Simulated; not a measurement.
Runs of the program on Ga2O3. The typed cell holds 10 atoms: a = 5.194 Å, b = 5.408 Å, c = 5.506 Å, α = 56.08°, β = 53.68°, γ = 54.68°.

```tsv
task	level	cell	k mesh	points for each segment of the path	mesh quality	gap on the mesh (eV)	pressure (GPa)	relaxed volume (Å³/atom)	largest force (eV/Å)
relaxation of cell and atoms	BLYP+D3(BJ)	relaxed	7 × 7 × 6	-	not flagged	(a)	0.0	(c)	-
band structure	LDA	as given	7 × 7 × 6	10	not flagged	2.60	-2.8	-	0.90
relaxation of cell and atoms	PBEsol	relaxed	7 × 7 × 6	-	not flagged	2.70	0.0	(b)	-
single point	PBE	as given	3 × 3 × 3	-	coarse	2.75	12.1	-	0.98
```

Alike in all rows: potentials or basis built-in PAW; no spin polarisation; cutoff (eV) 420; smearing fermi-dirac 0.05 eV.

Task: Estimate the missing entries.

Result: (a) 2.56; (b) 9.71; (c) 9.97.

Caveats: some runs use coarse meshes; odd divisions of the mesh miss points on the zone boundary, where band edges often lie, so the gap on the mesh can be too wide (some runs); the PAW data sets come from PBE, with cores solved anew for the run's functional, which leaves a small shift of forces and pressure (some runs); the plane-wave basis is chosen anew once the cell has moved, so the energies of steps on either side of that aren't comparable (some runs).

A k mesh can miss the band edges, and the runs leave out spin-orbit coupling on Ga.

Wall times with 10 atoms in the input: PBE single point, 1.5 s; LDA band structure, 27 s; PBEsol cell relaxation, 2 min; BLYP+D3(BJ) cell relaxation, 2.3 min. They ran on 4 threads of Intel Xeon Platinum 8488C (Sapphire Rapids). Each time covers all that its run computed. The hosts were shared with other jobs. The program was a development build.
